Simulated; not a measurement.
The cell is a 16-atom cell of IF7 (Aea2) from a materials database; cell and atoms were relaxed with r2SCAN+rVV10. The symmetry is Aea2 (No. 41, orthorhombic); conventional cell a = 8.795 Å, b = 8.452 Å, c = 5.930 Å, 13.77 Å³ an atom. I has 7 F at 1.82–1.88 Å; F has 1 I at 1.87 Å; F has 1 I at 1.88 Å; F has 1 I at 1.82 Å.

3 runs of a PAW code on this cell differ in the functional (and in the settings that go with it). Levels are in eV from each run's valence top; v1 is the last filled band, c1 the first empty one.

Run A, mean stress +0.8 GPa (compression positive):
```
point     v2     v1    c1    c2
    Γ  -0.11  -0.09  2.69  3.35
    Y  -0.15  -0.13  3.19  3.41
   F₀  -0.08  -0.06  3.20  3.47
```

Run B, mean stress -0.5 GPa (compression positive):
```
point     v2     v1    c1    c2
    Γ  -0.12  -0.09  5.02  5.76
    Y  -0.16  -0.13  5.58  5.83
   F₀  -0.08  -0.06  5.59  5.89
```

Run C, mean stress -0.5 GPa (compression positive):
```
point     v2     v1    c1    c2
    Γ  -0.12  -0.09  4.24  4.96
    Y  -0.16  -0.13  4.78  5.03
   F₀  -0.08  -0.06  4.80  5.09
```

Question: Match the runs to r2SCAN, HSE06, PBE0.

Answer: A is r2SCAN, B is PBE0, C is HSE06. In order of the gap: r2SCAN 2.69, HSE06 4.24, PBE0 5.02 eV.

Spin-unpolarised throughout; all numbers are computed.

Spin-orbit coupling is left out, which matters wherever the heavy atoms make up the band edges.

The program warns that its thresholds are loose for a hybrid's stress.

The meshes of the hybrids are coarse, so their gaps aren't converged to the digits shown.

Run times: 6 timed runs behind this (inputs of 16 atoms) took 10 s to 2.4 min of wall time each (median 82 s), on one NVIDIA H100 GPU, with one thread of AMD EPYC 7R13 (Zen 3). For example: r2SCAN single point, 10 s; r2SCAN+rVV10 relaxation, 71 s; PBE band structure, 78 s; PBE0 single point, 2.1 min; HSE06 single point, 2.4 min. Each time covers all that its run computed. The hosts were shared, and the program was a development build.
